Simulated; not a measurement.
# Na₂Nb₄O₁₁: ¹⁷O NMR of the central transition

Cell: an entry of the Crystallography Open Database (COD) whose atoms were relaxed with PBE, the cell held.

Space group C2/c (No. 15); a = 10.8400, b = 6.1620, c = 12.7450 Å, β = 106.37°.

```
site  Wyckoff  site symmetry       x       y       z
  Na       8f              1  0.5840  0.7475  0.5003
 Nb5       8f              1  0.6808  0.0716  0.7498
 Nb9       4c             -1  0.2500  0.2500  0.0000
Nb11       4e              2  0.5000  0.6200  0.7500
 O13       8f              1  0.6574  0.0949  0.5915
 O17       4e              2  0.5000  0.9952  0.7500
 O19       8f              1  0.6557  0.7500  0.7161
 O23       8f              1  0.5812  0.6394  0.9088
 O27       8f              1  0.1209  0.8719  0.7488
 O31       8f              1  0.7334  0.0146  0.9081
```

One atom of each set is listed; the run and its k-mesh use a cell of 34 atoms with edges of 6.23, 6.23, 12.74 Å.

The numbers come from a DFT calculation (PBE, plane waves and PAW, scalar-relativistic, 420 eV cutoff, Γ-centred 4×4×2 k-points, Fermi–Dirac smearing 0.02 eV).

¹⁷O has I = 5/2 and Q = -25.58 mb (Pyykkö 2018); at 28.2 T its Larmor frequency is ν₀ = 162.8 MHz. Only the quadrupole interaction is simulated: positions count from each site's isotropic chemical shift, and J coupling is left out, as are shift anisotropy and dipolar coupling, which fast spinning averages.

(1) What does the ¹⁷O spectrum (fast magic-angle spinning) show for each site?

Results:

(1) 

```tsv
site	first shell	C_Q (MHz)	η	P_Q (MHz)	δ_QIS (ppm)	breadth (kHz)
O13	2 Nb at 1.97–1.99 Å, angle 134°; also 2 Na at 2.46–2.73 Å	1.03	0.57	1.09	-0.266	0.101
O17	3 Nb at 2.02–2.31 Å	1.41	0.94	1.60	-0.582	0.210
O19	3 Nb at 2.02–2.03 Å; also 1 Na at 2.64 Å	1.09	0.40	1.12	-0.282	0.106
O23	2 Nb at 1.97–1.99 Å, angle 134°; also 2 Na at 2.48–2.65 Å	0.805	0.43	0.830	-0.156	0.0589
O27	2 Nb at 1.96–2.02 Å, angle 159°; also 1 Nb at 2.47 Å	-1.64	0.51	1.71	-0.659	0.249
O31	2 Nb at 1.97–1.99 Å, angle 135°; also 2 Na at 2.46–2.69 Å	0.831	0.60	0.880	-0.175	0.0660
```

δ_QIS = −(ν_Q²/30ν₀²)[I(I+1) − 3/4](1 + η²/3) × 10⁶ ppm with ν_Q = 3|C_Q|/[2I(2I−1)]; it falls as 1/B₀² in ppm, and the breadth as 1/B₀ in kHz.

At O19 V_zz stands upright on the plane through its three neighbours (within 4°). At O27 V_zz points along the line of its two bonds (within 10°).

Without spin–orbit coupling (the program notes it for Nb) the gradients can shift by some per cent, and by up to a factor of two, as the program warns. The database positions were far from equilibrium, so the relaxed structure may not be the compound's real one.

The relaxation (6 steps) took 15 min of wall time (15 min of CPU time) and 1.2 GiB at its peak, on 1 thread of Arm Neoverse N1 (aarch64; 8 cores open to the job, memory cap 3.0 GiB, no GPU), a shared host with a load of 0.3 a core.
